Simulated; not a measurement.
A first try at an all-electron LAPW single point of SbAs, space group R3m, using the program's Python interface.

Input file `POSCAR`:
```text
SbAs
1.0
   2.03271412    1.17358805    3.71659430
  -2.03271412    1.17358805    3.71659430
   0.00000000   -2.34717609    3.71659430
Sb As
1 1
Direct
   0.22909841    0.22909841    0.22909841
   0.77089959    0.77089959    0.77089959
```

The script, `lapw_sbas.py`:
```python
'''SbAs with all its electrons on LAPW.'''

import json

import dft as az
from ase.io import read
import numpy as np
from pymatgen.core import Structure

MESH = (6, 6, 6)
FUNCTIONAL = 'pbesol'
SMEARING = 'fixed'


def main() -> None:
    atoms = read('POSCAR', format='vasp')
    sbas = az.Crystal.from_ase(atoms)

    calc = (
        sbas.calculation()
        .kpoints(mesh=MESH)
        .functional(FUNCTIONAL)
        .occupations(SMEARING)
        .pseudopotentials('all_electron', lapw=True, basis_error=0.002)
        .band_table()
    )
    done = calc.run(threads=1)
    data = done.report

    print(f'free energy      {data["free_energy_ev"]:.5f} eV')
    print(f'per atom         {data["free_energy_ev"] / len(done.lattice.sites):.5f} eV')
    print(f'SCF iterations   {data["n_iterations"]}  (converged: {data["converged"]})')

    keep = ['free_energy_ev', 'energy_sigma0_ev', 'fermi_energy_ev', 'n_iterations', 'converged', 'magnetization_mub', 'n_kpoints']
    with open('sbas.json', 'w') as handle:
        json.dump({key: data[key] for key in keep}, handle, indent=1)

    final = Structure(done.lattice.cell_ang, [s.symbol for s in done.lattice.sites], [s.position_frac for s in done.lattice.sites])
    # count neighbours out to a fixed multiple of the shortest distance
    for index, (site, neighbours) in enumerate(zip(final, final.get_all_neighbors(5.5))):
        first = min(n.nn_distance for n in neighbours)
        shell = [n for n in neighbours if n.nn_distance < 1.1 * first]
        mean = sum(n.nn_distance for n in shell) / len(shell)
        print(f'atom {index} {site.specie.symbol}: {len(shell)} neighbours within 1.1 of the shortest distance, mean {mean:.3f} A')

    table = np.array(data['eigenvalues_ev']) - data['fermi_energy_ev']
    filling = np.array(data['occupations'])
    weights = np.tile(data['kweights'], len(table) // len(data['kweights']))
    print('band   lowest  highest (eV from E_F)  electrons')
    for band in range(table.shape[1]):
        if table[:, band].max() > -10:
            print(f'{band + 1:4d} {table[:, band].min():8.3f} {table[:, band].max():8.3f} {weights @ filling[:, band]:18.4f}')
    print('electrons counted from the table:', round(float(weights @ filling.sum(axis=1)), 5))

    errors = data['lapw_basis_errors']
    print(f'estimated basis error {1000 * errors["total_ev_per_atom"]:.3f} meV/atom, target {1000 * errors["basis_error_target_ev_per_atom"]:.3f}')
    for sphere in errors['spheres']:
        print(f'  {sphere["species"]:2s} muffin-tin radius {sphere["muffin_tin_radius_ang"]:.3f} A, core shells {sphere["core_shells"]}')


if __name__ == '__main__':
    main()
```

```console
$ python lapw_sbas.py
RunWarning: iter 1: σ=0 fill of 23 bands saw a band overlap (occupied 11.3396 eV > unoccupied 11.2397 eV) — on an unconverged iterate often a transient of an unconverged empty band; one that stands at the close is told there (band_overlap_at_count); if the run fails to converge, the spectrum is likely genuinely [...]
RunWarning: the bands overlap at the fill by count (23 filled at each k-point of a channel): the highest filled level, 11.442741 eV at k-index 14, stands 0.1278 eV over the lowest empty one, 11.314974 eV at k-index 3, so that a fill of the lowest levels lies lower and no gap is reported. A metal, or a carrier in a [...]
free energy      -237772.66614 eV
per atom         -118886.33307 eV
SCF iterations   7  (converged: True)
atom 0 Sb: 3 neighbours within 1.1 of the shortest distance, mean 2.729 A
atom 1 As: 3 neighbours within 1.1 of the shortest distance, mean 2.729 A
band   lowest  highest (eV from E_F)  electrons
  20   -9.777   -5.472             2.0000
  21   -5.389   -1.389             2.0000
  22   -4.425   -1.389             2.0000
  23   -3.579    0.000             2.0000
  24   -0.128    2.703             0.0000
  25    0.510    5.069             0.0000
  26    1.159    5.969             0.0000
  27    4.586    7.830             0.0000
  28    5.778    9.965             0.0000
electrons counted from the table: 46.0
estimated basis error 0.827 meV/atom, target 2.000
  As muffin-tin radius 1.321 A, core shells 3
  Sb muffin-tin radius 1.408 A, core shells 6
```
(Warnings from the package without file and line, shortened.)

The script ran to its end, but the result can't be trusted. Why?

The fault: fixed occupations, though the bands overlap at this level of theory. Mended:

```diff
--- before
+++ after
@@ -11,3 +11,4 @@
 FUNCTIONAL = 'pbesol'
-SMEARING = 'fixed'
+SMEARING = 'fermi_dirac'
+SMEARING_WIDTH = 0.05
 
@@ -22,3 +23,3 @@
         .functional(FUNCTIONAL)
-        .occupations(SMEARING)
+        .occupations(SMEARING, width=SMEARING_WIDTH)
         .pseudopotentials('all_electron', lapw=True, basis_error=0.002)
```

With that change:

```console
$ python lapw_sbas.py
free energy      -237772.67168 eV
per atom         -118886.33584 eV
SCF iterations   7  (converged: True)
atom 0 Sb: 3 neighbours within 1.1 of the shortest distance, mean 2.729 A
atom 1 As: 3 neighbours within 1.1 of the shortest distance, mean 2.729 A
band   lowest  highest (eV from E_F)  electrons
  20   -9.784   -5.478             2.0000
  21   -5.393   -1.399             2.0000
  22   -4.432   -1.399             2.0000
  23   -3.587   -0.007             1.9741
  24   -0.132    2.694             0.0259
  25    0.503    5.062             0.0000
  26    1.155    5.964             0.0000
  27    4.580    7.824             0.0000
  28    5.774    9.957             0.0000
electrons counted from the table: 46.0
estimated basis error 0.830 meV/atom, target 2.000
  As muffin-tin radius 1.321 A, core shells 3
  Sb muffin-tin radius 1.408 A, core shells 6
```

It writes `sbas.json`:
```json
{
 "free_energy_ev": -237772.67167778948,
 "energy_sigma0_ev": -237772.6705376244,
 "fermi_energy_ev": 11.448747868260186,
 "n_iterations": 7,
 "converged": true,
 "magnetization_mub": 0.0,
 "n_kpoints": 32
}
```

Reading the output:
- All-electron totals depend on functional, relativistic treatment and basis; only differences at equal settings carry meaning.
- The computed bands are complete only to about 5.8 eV above the Fermi level.
- For a metal this k-point mesh is coarse: on a finer one energies can move by several to tens of meV an atom and pressures by half a GPa or more, differences at one mesh by less.
- Semilocal functionals can close the gap of narrow semiconductors, so an overlap this small needn't be real.
- This cell is a computed structure, which may not be the phase found in nature.
- Levels are Kohn-Sham eigenvalues on this mesh, without spin-orbit coupling.
- Run time: 16 s on 1 thread of Arm Neoverse V1, on a shared host, peak memory 0.41 GiB.

(Lines on the test bed's own set-up are left out of the output.)
